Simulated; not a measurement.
Formation energy of LuAl2Ge2

The computed numbers are results of PBE with spin–orbit coupling (two-component spinors) in a plane-wave PAW code at 420 eV, 8×8×6 k-mesh, Gaussian smearing of 0.05 eV. The datasets are the program's generated set soft_2.

The chain of runs began from a cell as deposited in COD, expanded in volume.

It takes space group P-3m1 (No. 164, trigonal). Conventional cell: a = 4.279 Å, b = 4.279 Å, c = 6.435 Å, α = 90.00°, β = 90.00°, γ = 120.00°. Lu (site symmetry -3m) has 6 Ge at 2.95 Å and 6 Al at 3.34 Å as nearest neighbours. Around Al (site symmetry 3m) lie 4 Ge at 2.55 to 2.57 Å. Ge (site symmetry 3m) has 4 Al at 2.55 to 2.57 Å as nearest neighbours. (Neighbours are counted to 15 % beyond the shortest distance.)

The elements were computed in their standard states with the same datasets, cutoff and functional. Total energies depend on the potentials used, so only differences within one code and one set of settings carry meaning.

Energy of the relaxed cell (5 atoms, smearing extrapolated to zero): -24416.445 eV. Elements, in eV/atom: Lu -14749.571, Al -537.501, Ge -4295.083.

Q: What is the formation energy?

A: [-24416.445 − (1 × -14749.571 + 2 × -537.501 + 2 × -4295.083)] / 5 = -0.34 eV/atom, or -33 kJ per mole of atoms.

The value is for 0 K, without zero-point energy. A negative value shows stability against the elements alone, not against other compounds or structures.

The calculation's cell holds 59 valence electrons, an odd number. Without magnetic order each Kramers pair of bands takes two, so one stays part-filled and the crystal must be a metal. (Only strong correlation, outside this picture, could make a Mott insulator of it.)

Timing: the run behind this (5 atoms in its input, 2 SCF iterations) took 82 s of wall time on 4 threads of Intel Xeon 6975P-C (Granite Rapids), with a peak memory of 2.2 GiB. The command was `dft run input.yaml --threads 4 --pin off --max-ram 8192MiB --backend cpu --events-out ev --progress --plain --runs-dir out`. The host was shared, so the time is rough. The program was a development build.
